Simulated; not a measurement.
## CsCdCl3 on a mismatched substrate

Theory: DFT r2SCAN, scalar-relativistic, plane waves, PAW. (500 eV cutoff, 6×6×6 k-mesh, Gaussian smearing of 0.02 eV, no spin polarisation)

The relaxed crystal:

```
CELL_PARAMETERS angstrom
5.25730 0.00000 0.00000
0.00000 5.25730 0.00000
0.00000 0.00000 5.25730
ATOMIC_POSITIONS crystal
Cs 0.00000 0.00000 0.00000
Cd 0.50000 0.50000 0.50000
Cl 0.00000 0.50000 0.50000
Cl 0.50000 0.00000 0.50000
Cl 0.50000 0.50000 0.00000
```

The a-b plane is strained alike in both directions, as on a substrate, while c and the atoms relax within the symmetry that the strain leaves. Stress is positive in compression; energies are free energies at the smearing used, per atom.

| strain (%) | c (Å) | σ in plane (GPa) | ΔE (meV/atom) |
| --- | --- | --- | --- |
| -6.0 | 5.5089 | 6.27 | 59.25 |
| -4.0 | 5.4172 | 3.65 | 24.15 |
| -2.0 | 5.3340 | 1.60 | 5.58 |
| +0.0 | 5.2573 | 0.01 | 0.00 |
| +2.0 | 5.1900 | -1.24 | 4.67 |
| +4.0 | 5.1299 | -2.21 | 17.46 |
| +6.0 | 5.0755 | -2.96 | 36.69 |

Q: Get the biaxial modulus twice, from the stresses and from the energies of the innermost pair.

A: From stress: M = −Δσ/Δε = (1.60 − (-1.24)) / 0.040 = 71 GPa. Two in-plane directions each store σε/2, so the energy density is Mε²: M = (mean ΔE)/(V ε²) = 5.12 meV / (29.062 Å³ × 0.020²) × 0.16022 GPa Å³/meV = 71 GPa. The two agree.

Q: How well does Mε², with M from the stresses, predict the outermost points?

A: 46.4 meV predicted against 59.3 computed at -6.0 %; 46.4 meV predicted against 36.7 computed at +6.0 %. Compression costs more than stretching, the usual sign of bonds that stiffen as they shorten.

Q: How does c respond, and up to what thickness can a film with 1 % or 2 % misfit stay coherent on a thick substrate?

A: c answers with ε_c = −0.68 ε. In an isotropic solid that ratio is 2ν/(1 − ν), so ν = r/(2 + r) = 0.25. A film of thickness h stores Mε²h per area, 7.1 mJ/m² per nm at 1 %. The Matthews–Blakeslee balance for pure edge misfit dislocations, h = b/(8πf(1 + ν)) × (ln(h/b) + 1), with b taken as the in-plane vector a = 5.26 Å, solved by iteration, gives 5.6 nm at f = 1 % and 1.9 nm at 2 %. This is an isotropic estimate in which the moduli cancel; the real Burgers vector, glide system, anisotropy and slow kinetics can shift it by a factor of a few, mostly upward.

Symmetry holds off the tilts and polar distortions that many cubic perovskites undergo.

Timing: 14 of the runs behind this (inputs of 5 atoms) took 14 to 95 s of wall time each (median 51 s), on one thread of Arm Neoverse V1 or Intel Xeon Platinum 8259CL (Skylake/Cascade Lake). For example: r2SCAN single point, 14 s; r2SCAN cell relaxation (6 runs), 60 to 95 s each. Launch command: `dft run input.yaml --threads 1 --pin off --max-ram 2560MiB --backend cpu --events-out ev --progress --plain --runs-dir out`. The times give a sense of scale, and aren't a controlled comparison. The hosts were shared with other jobs. The program was a development build.
